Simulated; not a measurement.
# TiNi (Pm-3m): a series of runs

The runs below take TiNi through band structure, with PBEsol, RPBE.

Everything below comes from runs of the program. Logs are shortened: lines on timing, memory, paths and dates and some standing lists are left out, and cuts for length are marked.

### Step 1. The crystal as given

It takes space group Pm-3m (No. 221, cubic). Conventional cell: a = 2.988 Å, b = 2.988 Å, c = 2.988 Å, α = 90.00°, β = 90.00°, γ = 90.00°. Ni (site symmetry m-3m) is surrounded by 8 Ti at 2.59 Å. Ti (site symmetry m-3m) is surrounded by 8 Ni at 2.59 Å.

The cell comes from a database or a generator and needn't be the stable form of this composition.

### Step 2. Band structure, PBEsol, collinear spin, ferromagnetic start

Contents of input.yaml:

```yaml
crystal:
  lattice:
    - [2.98806613, 0.0, 0.0]
    - [0.0, 2.98806613, 0.0]
    - [0.0, 0.0, 2.98806613]
  atoms:
    - { symbol: Ni, position: [0.0, 0.0, 0.0], spin: 1.0 }
    - { symbol: Ti, position: [0.5, 0.5, 0.5], spin: 1.0 }
hamiltonian:
  xc: pbesol
  pseudopotentials: { kind: paw }
magnetization:
  spin_polarized: true
kpoints:
  mp_grid: { grid: [9, 9, 9] }
  band_path:
    path:
      - [[0.0, 0.0, 0.0], [0.0, 0.5, 0.0], [0.5, 0.5, 0.0], [0.0, 0.0, 0.0], [0.5, 0.5, 0.5], [0.0, 0.5, 0.0]]
      - [[0.5, 0.5, 0.0], [0.5, 0.5, 0.5]]
    npoints: 14
scf:
  occupations: { method: fermi_dirac, width: 0.05 }
  n_extra_bands: 6
output:
  forces: true
  stress: true
  eigenvalues: true
  fatbands: false
  write_density: true
  write_potential: true
  elf: true
  volumetric_format: npy
```

Potentials or basis: built-in PAW.

The run is started by

```console
dft run input.yaml --threads 2 --pin off --max-ram 5632MiB --backend cpu --events-out ev --progress --plain --runs-dir out
```

Standard output:

```text
Warning: RAYON_NUM_THREADS=2 ignored (pool sized by the plan → 2); use --threads N
scf.n_extra_bands = 6 over 15 filled bands (N_el = 30.0): the run solves 21 bands
Engine: dft, x86_64-unknown-linux-gnu
Pseudopotentials: kind: paw
Pseudopotential: Ni, paw, valence charge 18, recommended cutoff 420 eV (normal), Ni.paw
Pseudopotential: Ti, paw, valence charge 12, recommended cutoff 420 eV (normal), Ti.paw
Functional definition: PBEsol
  exchange = pbesol_x
  correlation = pbesol_c
Crystal: 2 atoms, lattice volume = 26.679 Å³
Basis set: ecut = 420 eV, 485 PW (Γ), exchange–correlation on 40×40×40 points (8 copies of the dense FFT grid, shifted against one another)
Bands: 21, of which v1, the nominal top of the filled ones, is band 15 counted from 1 (14 counted from 0)
Symmetry: 48 space group operations
Space group: Pm-3m (ITA 221), of the structure as read, at distance tolerance 3.0e-5 Å
Magnetic group: BNS 221.92 (UNI 1594), of the structure as read, at distance tolerance 3.0e-5 Å
k-points: 35 of 729
Non-local potential: Ni, projectors of the file, l = 0: 3, l = 1: 2, l = 2: 3, l = 3: 1
Non-local potential: Ti, projectors of the file, l = 0: 3, l = 1: 2, l = 2: 3, l = 3: 1
PAW form: soft (Blöchl's): semilocal exchange-correlation on the pseudo side does not see the compensation charge
PAW frozen core: Ni, regenerated for the run's functional, and the local potential with it (the file was generated under x = pbe(κ = 0.804, μ = 0.2195149727645171), c = pbe(β = 0.06672455060314922))
PAW frozen core: Ti, regenerated for the run's functional, and the local potential with it (the file was generated under x = pbe(κ = 0.804, μ = 0.2195149727645171), c = pbe(β = 0.06672455060314922))
PAW one-centre angular grid: Ni, 590 points (default); XC on 64 Gauss nodes
PAW one-centre angular grid: Ti, 590 points (default); XC on 64 Gauss nodes
Initial density: superposition of atomic densities (chi_scale 0.1, normalization cell)
Starting moments: Σ|m| = 2 μB on 2 of 2 sites
Initial wavefunctions: pseudopotential atomic-orbital guess
Functional: x = pbesol(κ = 0.804, μ = 0.12345679012345678), c = pbesol(β = 0.046)
SCF iter   1: F=—  HF=-8279.658249 eV  |F-HF|=—  |Δ(HF+E_count)|=         —  Δρ=1.10e-1 (↑1.10e-1 ↓4.32e-2)  dr2=1.74e0  dr2_m=1.27e0  M=0.470 μB ∫|m|=0.473 μB  β_m=0.30  ethr=3.10e-3  ⟨swp⟩=3.6  Hψ=5489  notcnv=0
[... 13 lines left out ...]
SCF iter  13: F=—  HF=-8279.603571 eV  |F-HF|=—  |Δ(HF+E_count)|=  1.82e-12  Δρ=3.19e-7 (↑3.19e-7 ↓1.16e-7)  dr2=2.98e-11  dr2_m=4.63e-12  M=0.000 μB ∫|m|=0.000 μB  β_m=0.94  ethr=4.25e-12  ⟨swp⟩=2.0  Hψ=1850  notcnv=0  defer=21
SCF iter  14: F=-8279.603571 eV  HF=-8279.603571 eV  |F-HF|=4.91e-11  |Δ(HF+E_count)|=  3.64e-12  Δρ=2.59e-7 (↑2.03e-7 ↓2.59e-7)  dr2=5.33e-11  dr2_m=2.68e-13  M=0.000 μB ∫|m|=0.000 μB  ethr=1.00e-12  ⟨swp⟩=5.5  Hψ=6355  notcnv=0
SCF 1 converged in 14 iterations: F = -8279.603571 eV  dr2 = 5.33e-11
WARN: the starting moments were not kept: the SCF closed with an absolute magnetisation of 1.5e-6 μB, where they sum to 2 μB in size (2 sites). That is at most 0.1 of that sum. Measured as dr2_m measures the in/out step, that magnetisation stands 2.1e-12 eV from none, at or under the dr2_threshold of 1.0e-7 eV: it is no larger than a step whose dr2_m would equal this threshold. The system may hold no moment; this SCF shows only that its start led to no more than that. To try another start: raise the starting moments (crystal.atoms[].spin, magnetization.per_species, magnetization.initial_magnetization, or on a non-collinear deck that types none of these the spinor_matrix: blocks that start its atoms; where the total moment is fixed, keep their sum and leave initial_magnetization as it is; typed ones take the place of any that the run laid by itself, positive ones on a crystal's lanthanoids without a Hubbard term where scf.initial_density.shell_occupations: [] is typed) or, if the notice of its spin-set hold's release reads "site moments contracting" or "site moments show no strong build", lengthen the hold (scf.mixing.spin_hold: { on: { confirm: 4 } }). Each may lead to a state that holds a moment. A second SCF, from the converged charge density, with the starting moments and any scf.initial_density.shell_occupations laid on it anew, would have followed, and was not run: the deck does not ask for one (magnetization.retry_lost_moments is false, the default). To let it run, set magnetization.retry_lost_moments: true and run the deck again, where that key's refused combinations let it; where memory then withholds it, that run's warning says so.
NSCF: frozen V_eff on 86 k-points
SCF converged after 14 iterations
Magnetization: 0.0000 μB (15.0000 up, 15.0000 down)
Absolute magnetization: 0.0000 μB (∫|ρ↑−ρ↓|, with the PAW one-centre terms)
Spin contamination: 0.0000 ħ² per cell (⟨S²⟩ above its minimum at these occupations)
Per-site moments (μB) at R_I (Å): [(8.73158535628722e-7, 1.0674432354167402), (5.288163291768377e-7, 1.0674432354167402)]
Free energy (F): -8279.603571 eV
Harris-Foulkes:  -8279.603571 eV  (|F-HF|=4.91e-11)
Internal energy: -8279.574269 eV  (E = F + TS)
E sigma→0 (E₀):  -8279.588920 eV
Entropy (-TS):   -0.029301 eV (-14.651 meV/atom)
Fermi energy:    16.353393 eV
--- Per-component energies (eV) ---
  E_band       = -447.924050
  E_kinetic    = 556.381519
  E_local      = -4570.261152  (includes V_loc(G=0)·N_el)
  E_nonlocal   = 642.968103
  E_hartree    = 1923.315267
  E_xc         = -182.181501
  E_vxc        = -232.163167  (∫ρ·V_xc dr)
  E_paw        = -2615.884891  (= ΣΔE_a)
  E_vpaw       = -691.480025  (= ΣTr[D̂ρ^β])
  E_aug_tail   = 0.000594  (compensation charges beyond the density's cutoff)
  E_ewald      = -4034.248881
  E_core_change = 0.336673  (= ΣΔE_core)
  E_smearing   = -0.029301  (= −TS)
  E_closure    = 0.000000  (closes the sum)
  Σ components = -8279.603571   (vs F -8279.603571, Δ=0.00e0)
--- Forces (eV/Å), atoms counted from 1 ---
  atom   1  Ni    -0.00000000     0.00000000    -0.00000000
  atom   2  Ti     0.00000000    -0.00000000    -0.00000000
  max |Σ_I F_I| component: 5.78e-29 eV/Å
--- Stress (GPa, compression-positive) ---
       -3.062606      -0.000000       0.000000
        0.000000      -3.062606       0.000000
        0.000000       0.000000      -3.062606
  P = ⅓ Tr σ = -3.0626 GPa (-30.626 kbar)
--- Band table (eV; the first three rows and the last of 70) ---
  k-point 0 ↑: bands = ["-86.9095", "-47.4404", "-47.4404", "-47.4404", "-40.5410", "-16.7514", "-16.7514", "-16.7514", "8.4606", "12.4149", "12.4149", "14.3371", "14.3371", "14.3371", "16.7983", "16.7983", "18.9738", "18.9738", "18.9738", "24.9665", "24.9665"]
  k-point 1 ↑: bands = ["-86.9094", "-47.4422", "-47.4402", "-47.4402", "-40.5370", "-16.7877", "-16.7487", "-16.7487", "8.7023", "12.5126", "12.5127", "14.3205", "14.3205", "14.3706", "16.6962", "16.8347", "18.6598", "18.6598", "18.9336", "23.8779", "25.5209"]
  k-point 2 ↑: bands = ["-86.9092", "-47.4469", "-47.4399", "-47.4399", "-40.5269", "-16.8787", "-16.7420", "-16.7420", "9.3969", "12.7407", "12.7878", "14.2827", "14.2827", "14.4582", "16.4080", "16.8387", "18.0005", "18.0005", "18.8289", "21.9735", "26.9076"]
  k-point 34 ↓: bands = ["-86.9072", "-47.4517", "-47.4517", "-47.4517", "-40.4520", "-16.9718", "-16.9715", "-16.9715", "13.3937", "13.4919", "13.4919", "14.0822", "14.1190", "14.1190", "15.2176", "15.2176", "19.3355", "19.3355", "22.6177", "23.1134", "24.1427"]
```

bands.tsv:

```text
# k_distance	band_0_up	band_1_up	band_2_up	band_3_up	band_4_up	band_5_up	band_6_up	band_7_up	band_8_up	band_9_up	band_10_up	band_11_up	band_12_up	band_13_up	band_14_up	band_15_up	band_16_up	band_17_up	band_18_up	band_19_up	band_20_up	band_0_dn	band_1_dn	band_2_dn	band_3_dn	band_4_dn	band_5_dn	band_6_dn	band_7_dn	band_8_dn	band_9_dn	band_10_dn	band_11_dn	band_12_dn	band_13_dn	band_14_dn	band_15_dn	band_16_dn	band_17_dn	band_18_dn	band_19_dn	band_20_dn
[... 101 lines left out ...]
7.948934	-103.260521	-63.805400	-63.805400	-63.805400	-56.802697	-33.331400	-33.331400	-33.331400	-2.856699	-2.856699	-2.856699	-2.191581	-2.191581	-2.191581	-1.279784	-1.279784	3.159304	3.159304	6.091068	7.966453	7.966453	-103.260519	-63.805398	-63.805398	-63.805398	-56.802696	-33.331400	-33.331400	-33.331400	-2.856698	-2.856698	-2.856698	-2.191581	-2.191581	-2.191581	-1.279782	-1.279782	3.159304	3.159304	6.091069	7.966453	7.966453
```

rho_z.tsv:

```text
# z_ang	rho[e/angstrom^3]	rho_spin[e/angstrom^3]
# format = dft-planar-average/11
# lattice	2.988066130	0.000000000	0.000000000
# lattice	0.000000000	2.988066130	0.000000000
# lattice	0.000000000	0.000000000	2.988066130
# sites	2
# site	28	0.000000000	0.000000000	0.000000000
# site	22	1.494033065	1.494033065	1.494033065
0.000000	2.817212e0	2.195349e-7
0.149403	2.392158e0	1.650931e-7
0.298807	1.533882e0	8.478519e-8
0.448210	8.557280e-1	4.797236e-8
0.597613	5.148848e-1	3.392702e-8
0.747017	4.206768e-1	2.936431e-8
[... 12 lines left out ...]
2.689260	1.533882e0	8.478519e-8
2.838663	2.392158e0	1.650931e-7
```

Wall time 1.6 s (2 threads of AMD EPYC 9R45 (Zen 5), shared host); peak memory 0.42 GiB.

Results:

| Quantity | Value |
| --- | --- |
| Free energy | -8279.6036 eV |
| Pressure | -3.1 GPa |
| Band gap on the k mesh | none (metal or under the smearing width) |
| Net moment | 0.00 μB per cell |
| Absolute moment | 0.00 μB per cell |

Levels at the corners of the path, in eV from the Fermi level:
Spin up:
| point | band 11 | band 12 | band 13 | band 14 | band 15 | band 16 | band 17 | band 18 | band 19 | band 20 |
| --- | --- | --- | --- | --- | --- | --- | --- | --- | --- | --- |
| Γ | -3.94 | -2.02 | -2.02 | -2.02 | 0.44 | 0.44 | 2.62 | 2.62 | 2.62 | 8.61 |
| X | -2.79 | -2.12 | -2.12 | -1.71 | -0.76 | -0.63 | 0.63 | 0.63 | 2.25 | 3.83 |
| M | -2.79 | -2.79 | -1.31 | -0.76 | 0.43 | 0.43 | 0.92 | 2.32 | 2.32 | 3.09 |
| Γ | -3.94 | -2.02 | -2.02 | -2.02 | 0.44 | 0.44 | 2.62 | 2.62 | 2.62 | 8.61 |
| R | -2.86 | -2.19 | -2.19 | -2.19 | -1.28 | -1.28 | 3.16 | 3.16 | 6.09 | 7.97 |
| X | -2.79 | -2.12 | -2.12 | -1.71 | -0.76 | -0.63 | 0.63 | 0.63 | 2.25 | 3.83 |
| M | -2.79 | -2.79 | -1.31 | -0.76 | 0.43 | 0.43 | 0.92 | 2.32 | 2.32 | 3.09 |
| R | -2.86 | -2.19 | -2.19 | -2.19 | -1.28 | -1.28 | 3.16 | 3.16 | 6.09 | 7.97 |
Spin down:
```
point  band 13  band 14  band 15  band 16  band 17  band 18
    Γ    -2.02    -2.02     0.44     0.44     2.62     2.62
    X    -2.12    -1.71    -0.76    -0.63     0.63     0.63
    M    -1.31    -0.76     0.43     0.43     0.92     2.32
    Γ    -2.02    -2.02     0.44     0.44     2.62     2.62
    R    -2.19    -2.19    -1.28    -1.28     3.16     3.16
    X    -2.12    -1.71    -0.76    -0.63     0.63     0.63
    M    -1.31    -0.76     0.43     0.43     0.92     2.32
    R    -2.19    -2.19    -1.28    -1.28     3.16     3.16
```

Caveat: the PAW data sets come from PBE, with cores solved anew for the run's functional, which leaves a small shift of forces and pressure; the starting moments weren't kept.

### Step 3. Band structure, RPBE, collinear spin, ferromagnetic start

input.yaml: that of step 2 with these lines changed.

```diff
@@ -9,3 +9,3 @@
 hamiltonian:
-  xc: pbesol
+  xc: rpbe
   pseudopotentials: { kind: paw }
@@ -28,5 +28 @@
   fatbands: false
-  write_density: true
-  write_potential: true
-  elf: true
-  volumetric_format: npy
```

Potentials or basis: built-in PAW.

The run is started by

```console
dft run input.yaml --threads 2 --pin off --max-ram 5632MiB --backend cpu --events-out ev --progress --plain --runs-dir out
```

Standard output:

```text
Warning: RAYON_NUM_THREADS=2 ignored (pool sized by the plan → 2); use --threads N
scf.n_extra_bands = 6 over 15 filled bands (N_el = 30.0): the run solves 21 bands
Engine: dft, x86_64-unknown-linux-gnu
Pseudopotentials: kind: paw
Pseudopotential: Ni, paw, valence charge 18, recommended cutoff 420 eV (normal), Ni.paw
Pseudopotential: Ti, paw, valence charge 12, recommended cutoff 420 eV (normal), Ti.paw
Functional definition: RPBE
  parameter kappa = 0.804
  parameter beta = 0.06672455060314922
  exchange = rpbe_x(kappa = kappa, mu = beta*pi^2/3)
  correlation = pbe_c(beta = beta)
Crystal: 2 atoms, lattice volume = 26.679 Å³
Basis set: ecut = 420 eV, 485 PW (Γ), exchange–correlation on 40×40×40 points (8 copies of the dense FFT grid, shifted against one another)
Bands: 21, of which v1, the nominal top of the filled ones, is band 15 counted from 1 (14 counted from 0)
[... 58 lines left out ...]
  E_smearing   = -0.029109  (= −TS)
  E_closure    = -0.000000  (closes the sum)
  Σ components = -8349.445894   (vs F -8349.445894, Δ=0.00e0)
--- Forces (eV/Å), atoms counted from 1 ---
  atom   1  Ni    -0.00000000    -0.00000000    -0.00000000
  atom   2  Ti     0.00000000    -0.00000000     0.00000000
  max |Σ_I F_I| component: 1.78e-29 eV/Å
--- Stress (GPa, compression-positive) ---
        8.091899       0.000000       0.000000
        0.000000       8.091899       0.000000
        0.000000       0.000000       8.091899
  P = ⅓ Tr σ = 8.0919 GPa (80.919 kbar)
--- Band table (eV; the first three rows and the last of 70) ---
  k-point 0 ↑: bands = ["-87.0819", "-47.3885", "-47.3885", "-47.3885", "-40.6423", "-16.6858", "-16.6858", "-16.6858", "8.7554", "12.7083", "12.7083", "14.6262", "14.6262", "14.6262", "17.0865", "17.0865", "19.2311", "19.2311", "19.2311", "25.2936", "25.2936"]
  k-point 1 ↑: bands = ["-87.0818", "-47.3903", "-47.3884", "-47.3884", "-40.6384", "-16.7211", "-16.6832", "-16.6832", "8.9965", "12.8049", "12.8058", "14.6095", "14.6095", "14.6594", "16.9852", "17.1222", "18.9220", "18.9220", "19.1915", "24.1942", "25.8437"]
  k-point 2 ↑: bands = ["-87.0815", "-47.3949", "-47.3880", "-47.3880", "-40.6286", "-16.8098", "-16.6766", "-16.6766", "9.6897", "13.0305", "13.0801", "14.5711", "14.5711", "14.7462", "16.6994", "17.1253", "18.2709", "18.2709", "19.0884", "22.2770", "27.2240"]
  k-point 34 ↓: bands = ["-87.0796", "-47.3996", "-47.3996", "-47.3996", "-40.5563", "-16.9007", "-16.9004", "-16.9004", "13.6819", "13.7781", "13.7781", "14.3684", "14.4047", "14.4047", "15.5035", "15.5035", "19.6072", "19.6072", "22.9525", "23.4232", "24.4076"]
```

Run time: 1.5 s. Hardware: 2 threads of AMD EPYC 9R45 (Zen 5), shared host; peak memory 0.41 GiB.

What came out:

* Free energy: -8349.4459 eV
* Pressure: 8.1 GPa
* Band gap on the k mesh: none (metal or under the smearing width)
* Net moment: 0.00 μB per cell
* Absolute moment: 0.00 μB per cell

Levels at the corners of the path, in eV from the Fermi level:
Spin up:
| point | band 13 | band 14 | band 15 | band 16 | band 17 | band 18 |
| --- | --- | --- | --- | --- | --- | --- |
| Γ | -2.01 | -2.01 | 0.45 | 0.45 | 2.59 | 2.59 |
| X | -2.12 | -1.71 | -0.74 | -0.63 | 0.63 | 0.63 |
| M | -1.30 | -0.75 | 0.41 | 0.41 | 0.92 | 2.29 |
| Γ | -2.01 | -2.01 | 0.45 | 0.45 | 2.59 | 2.59 |
| R | -2.19 | -2.19 | -1.28 | -1.28 | 3.14 | 3.14 |
| X | -2.12 | -1.71 | -0.74 | -0.63 | 0.63 | 0.63 |
| M | -1.30 | -0.75 | 0.41 | 0.41 | 0.92 | 2.29 |
| R | -2.19 | -2.19 | -1.28 | -1.28 | 3.14 | 3.14 |
Spin down:
```
point  band 12  band 13  band 14  band 15  band 16  band 17  band 18  band 19
    Γ    -2.01    -2.01    -2.01     0.45     0.45     2.59     2.59     2.59
    X    -2.12    -2.12    -1.71    -0.74    -0.63     0.63     0.63     2.23
    M    -2.78    -1.30    -0.75     0.41     0.41     0.92     2.29     2.29
    Γ    -2.01    -2.01    -2.01     0.45     0.45     2.59     2.59     2.59
    R    -2.19    -2.19    -2.19    -1.28    -1.28     3.14     3.14     6.19
    X    -2.12    -2.12    -1.71    -0.74    -0.63     0.63     0.63     2.23
    M    -2.78    -1.30    -0.75     0.41     0.41     0.92     2.29     2.29
    R    -2.19    -2.19    -2.19    -1.28    -1.28     3.14     3.14     6.19
```

Caveat: the PAW data sets come from PBE, with cores solved anew for the run's functional, which leaves a small shift of forces and pressure; the starting moments weren't kept.
